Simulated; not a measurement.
**NaSbTe$_{2}$: computed properties**

Level of theory: DFT PBE, scalar-relativistic, plane waves, PAW.

Plane waves to 420 eV, a k mesh through Γ of 9×9×9 on the computed 4-atom cell and Gaussian smearing (0.02 eV); no spin polarisation.

The structure is relaxed at this level of theory with its symmetry kept. Whether it is the stable form of this composition wasn't checked.

The structure is trigonal, space group R-3m (No. 166). The conventional cell has a = 4.430 Å, b = 4.430 Å, c = 22.867 Å, α = 90.00°, β = 90.00°, γ = 120.00°. Na (site symmetry -3m) has 6 Te at 3.28 Å as nearest neighbours. Sb (site symmetry -3m) has 6 Te at 3.10 Å as nearest neighbours. Te (site symmetry 3m) has 3 Sb at 3.10 Å and 3 Na at 3.28 Å as nearest neighbours.

```
Volume per atom                                                   : 218.5 bohr³
Formation energy from the elements' standard states (uncorrected) : -0.460 eV/atom
Kohn–Sham band gap                                                : 0.71 eV
Löwdin character of the top 1 eV of the valence band              : Te 5p 88 %
Löwdin character of the lowest 1 eV of the conduction band        : Sb 5p 50 %, Te 5p 29 %, Na 3s 10 %, unprojected 4 %
Bader charges (e)                                                 : Na (1 in the cell) 0.82, Sb (1 in the cell) 0.67, Te (2 in the cell) -0.75
```

Spin-orbit coupling is left out, which matters for the bands of heavy elements.

Cost: 1 run of about 1.7 core-minutes, on Arm Neoverse V2 (shared hosts).